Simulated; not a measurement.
## Computed properties of SrC2 (I4/mmm)

All numbers come from a PAW code. The values are computed, non-magnetic, and not measurements.

SrC2 (I4/mmm) from a database of computed structures, relaxed with r2SCAN. It is tetragonal, I4/mmm (No. 139); conventional cell a = 4.101 Å, c = 6.806 Å, 19.08 Å³ an atom. Sr has 10 C at 2.78–2.97 Å; C has 1 C at 1.25 Å and 5 Sr at 2.78–2.97 Å.

```xyz
3
Lattice="-2.0505 2.0505 3.4029 2.0505 -2.0505 3.4029 2.0505 2.0505 -3.4029" Properties=species:S:1:pos:R:3 pbc="T T T"
Sr    0.0000    0.0000    0.0000
C     0.0000    0.0000    2.7765
C     0.0000    0.0000    4.0294
```

Relaxed lattice by functional, symmetry kept:
```
functional  k mesh  a (Å)  c (Å)  volume (Å³/atom)
       PBE   8×8×8  4.122  6.805             19.27
    r2SCAN   8×8×8  4.101  6.806             19.08
    PBEsol   8×8×8  4.050  6.745             18.44
       LDA   8×8×8  3.991  6.685             17.75
     HSE06   6×6×6  4.108  6.788             19.09
```

On this one geometry the levels give:
```
                                    level  k mesh  gap (eV)      kind           edges  least direct gap (eV)
                                      LDA   8×8×8      1.53  indirect  Γ–M (0.78) → X                   2.33
                                      PBE   8×8×8      1.68  indirect  Γ–M (0.80) → X                   2.47
                                  PBE+SOC   8×8×8      1.68  indirect  Γ–M (0.78) → X                   2.47
                                   r2SCAN   8×8×8      2.00  indirect  Γ–M (0.78) → X                   2.80
                                  r2SCANh   6×6×6      2.75  indirect  Γ–M (0.78) → X                   3.57
                                    HSE06   6×6×6      2.95  indirect  Γ–M (0.78) → X                   3.80
                                HSE06+SOC   6×6×6      2.95  indirect  Γ–M (0.78) → X                   3.80
                                 DDH-PBE0   6×6×6      3.96  indirect  Γ–M (0.78) → X                   4.82
                                     PBE0   6×6×6      3.69  indirect  Γ–M (0.78) → X                   4.55
G0W0@PBE (170 empty bands, 120 eV, 6×6×6)   6×6×6      3.41         –    M → X (mesh)                      –
```
PBE: smearing of 0.02 eV; the others have fixed occupations.
Wave cutoffs: 420 eV, 500 eV (r2SCAN, r2SCANh).
Points off the special ones are mesh points or PBE's searched band edges, reused at the other levels. Set aside, since their points miss a band edge that the other levels read or their mesh is too coarse: LC-ωPBE.
The G0W0 gap is PBE's gap over the path plus the quasiparticle shift read on the mesh. No extrapolation in bands, cutoff or mesh was made for G0W0.

The HSE06 gap is indirect, 2.95 eV (Γ–M (0.78 of the way from Γ) to X), below the direct gap of 3.80 eV at X. Spin-orbit coupling changes the PBE gap by 0.00 eV, to 1.68 eV. Spin-orbit coupling changes the HSE06 gap by 0.00 eV, to 2.95 eV.

Taking G0W0@PBE (170 empty bands, 120 eV, 6×6×6), 3.41 eV, as the yardstick (a computed one, not at the basis limit), PBE0 comes nearest, +0.28 eV off, at about 14 times r2SCAN's cost; G0W0 itself took about 40 times r2SCAN's cost. The others: HSE06 -0.46, DDH-PBE0 +0.55, r2SCANh -0.66, r2SCAN -1.41, PBE -1.73, LDA -1.88 eV. The yardstick's own error is a tenth of an eV or more. r2SCAN covers 25 % of the step from PBE to HSE06, while HSE06 needs about 14 times r2SCAN's cost (on a coarser mesh). Spin-orbit coupling moves the least or the direct gap by up to 0.01 eV, so it can be left out where a tenth of an eV counts. Among these functionals the gap stays indirect.

On the PBEsol cell (a = 4.050 Å, c = 6.745 Å), with PBEsol: All optical modes at Γ are real, from 194 to 1862 cm⁻¹ without the longitudinal term; this says nothing of other wave vectors. The long-range field leaves the highest mode where it is. The clamped-ion dielectric constant comes out as 3.46 along x and y, 4.24 along z. With the ions relaxed, ε⁰ is 10.8 along x and y, 7.9 along z. Born charges, averaged over directions: Sr +2.33, C -1.16 e.

Only the levels marked +SOC include spin-orbit coupling.

The meshes of the hybrids are coarse, so their gaps aren't converged to the digits shown.

Time and hardware: 17 timed runs behind this needed 3.4 s to 8.3 min of wall time each (median 68 s), on 2 threads of Arm Neoverse N1. Among them: LDA single point (3 atoms), 3.4 s; r2SCAN single point (3 atoms), 9.6 s; PBEsol relaxation (3 atoms), 18 s; PBEsol phonon run, 92 s; HSE06 single point (3 atoms), 2.3 min; r2SCANh single point (3 atoms), 3 min. Launch command: `dft run input.yaml --threads 2 --pin off --max-ram 2211MiB --backend cpu --events-out ev --progress --plain --runs-dir out`. Each time covers all that its run computed. The hosts were shared, so the times are rough. The program was a development build.
